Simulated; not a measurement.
# Ionic part of the dielectric constant of CsI at 42 GPa, mode by mode

All numbers below come from DFT PBEsol, scalar-relativistic, plane waves, PAW. Plane waves to 420 eV; Γ-centred k mesh 6×6×6; fixed occupations. No spin polarisation. Phonons by linear response, acoustic sum rule imposed.

The structure is cubic, space group Fm-3m (No. 225). The conventional cell has a = 6.069 Å, b = 6.069 Å, c = 6.069 Å, α = 90.00°, β = 90.00°, γ = 90.00°. Cs (site symmetry m-3m) is surrounded by 6 I at 3.03 Å. I (site symmetry m-3m) has 6 Cs at 3.03 Å as nearest neighbours.

Spin–orbit coupling is left out, which matters for heavy elements. Other phases may be more stable at this pressure. The run warned that the force constants aren't converged on this k mesh, so the frequencies and all that is formed from them are rough. The bands were filled as in an insulator; under compression the gap may have closed between mesh points.

The primitive cell has V = 55.88 Å³ and ε∞,yy = 5.751. Each polar mode adds Δε = (4.92064×10⁷/V)·S/ν² along y, with S its oscillator strength in e²/amu, ν in cm⁻¹ and V in Å³.

**Question.** From these modes, find each Δε and ε0,yy.
```tsv
ν (cm⁻¹)	S_yy (e²/amu)
179.3	0.03102
```

**Answer.**
```tsv
ν (cm⁻¹)	Δε
179.3	0.85
```

The sum is 0.849, so ε0,yy = 6.60; the run's tensor has 6.60.

**Question.** Where do the longitudinal modes lie for a wave vector along y?

**Answer.** At 192 cm⁻¹. The Lyddane–Sachs–Teller product Π(ν_LO/ν_TO)² = 1.15 matches ε0/ε∞ = 1.15.

This rock-salt form isn't the usual stable structure of the compound at low pressure.

Run time: the PBEsol phonon run behind this took 35 s of wall time on one thread (processor not recorded). The program was a development build.
